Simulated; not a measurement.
The system is ThSi2.

```
CELL_PARAMETERS angstrom
3.98500 0.00000 0.00000
-1.99250 3.45111 0.00000
0.00000 0.00000 4.22000
ATOMIC_POSITIONS crystal
Th 0.00088 0.00199 0.00769
Si 0.66877 0.34877 0.48858
Si 0.27808 0.64068 0.52942
```

The cell isn't the ideal one: atoms moved at random, drawn with an rms of 0.15 Å.

* Program: an electronic-structure code
* Task: relaxation of the atoms
* Functional: PBEsol
* Potentials or basis: built-in PAW
* Cutoff: 420 eV (not typed: the program's choice for these potentials)
* k mesh: 8 × 8 × 6
* Occupations: methfessel-paxton, width 0.1 eV
* Spin: no spin polarisation

At the start: volume 19.35 Å³/atom.

Task: Where does the relaxation end?

Result: Over 5 steps the energy falls by 106.4 meV/atom; space group P6/mmm (No. 191, to 0.05 Å).

Step by step:
```csv
step,energy change (eV),largest force (eV/Å)
1,0.0000,3.1556
2,-0.2396,1.3098
3,-0.3191,0.0171
4,-0.3191,0.0174
5,-0.3191,0.0006
```

Final structure:
```yaml
crystal:
  lattice:
    - [3.98500, 0.00000, 0.00000]
    - [-1.99250, 3.45111, 0.00000]
    - [0.00000, 0.00000, 4.22000]
  atoms:
    - { symbol: Th, position: [0.98257, 0.99715, 0.00856] }
    - { symbol: Si, position: [0.64924, 0.33048, 0.50854] }
    - { symbol: Si, position: [0.31591, 0.66382, 0.50859] }
```

Caveat: the PAW data sets come from PBE, with cores solved anew for the run's functional, which leaves a small shift of forces and pressure; the thresholds are loose for stress.

The PBEsol relaxation behind this (3 atoms in its input) took 20 s on 2 threads of Intel Xeon Platinum 8488C (Sapphire Rapids), with a peak memory of 0.58 GiB. Command: `dft run input.yaml --threads 2 --pin off --max-ram 5120MiB --backend cpu --events-out ev --progress --plain --runs-dir out`. The host was shared, so the time is rough. The program was a development build.
